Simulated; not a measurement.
**GaAsO4, one structure, two calculations**

Cell: a refined structure from the COD, ions relaxed with PBE at fixed cell.

Space group P3_121 (No. 152); a = 4.9860, c = 11.3750 Å, γ = 120.00°.

```
site  Wyckoff  site symmetry       x       y       z
  Ga       3a            .2.  0.4463  0.0000  0.3333
  As       3b            .2.  0.4446  0.0000  0.8333
  O7       6c              1  0.3918  0.3236  0.3804
 O13       6c              1  0.3900  0.3006  0.8693
```

One atom of each set is listed.

First run. Computed with an electronic-structure code: DFT, PBE, plane waves and PAW, scalar-relativistic, 420 eV cutoff, Γ-centred 5×5×2 k-points, Fermi–Dirac smearing 0.02 eV.

| site | V_zz (10²¹ V/m²) | η |
| --- | --- | --- |
| Ga | -1.96 | 0.46 |
| As | -0.78 | 0.06 |
| O7 | 13.79 | 0.59 |
| O13 | 13.88 | 0.51 |

Second run. The same atoms and settings, except that the cutoff is 550 eV.

(1) What does the second run give?

Results:

(1) 

| site | V_zz | η | change of V_zz |
| --- | --- | --- | --- |
| Ga | -1.96 | 0.46 | 0.00 |
| As | -0.78 | 0.06 | 0.00 |
| O7 | 13.82 | 0.59 | +0.03 |
| O13 | 13.91 | 0.51 | +0.03 |

No V_zz moves by more than 0.03.

Cost: of two timed runs behind this (inputs of 18 atoms), the shorter took 49 s of wall time and the longer 89 s, on one thread of Arm Neoverse V2. Launch command: `dft run input.yaml --threads 1 --pin off --max-ram 2560MiB --backend cpu --events-out ev --progress --plain --runs-dir out`. The hosts were shared, so the times are rough. The program was a development build.
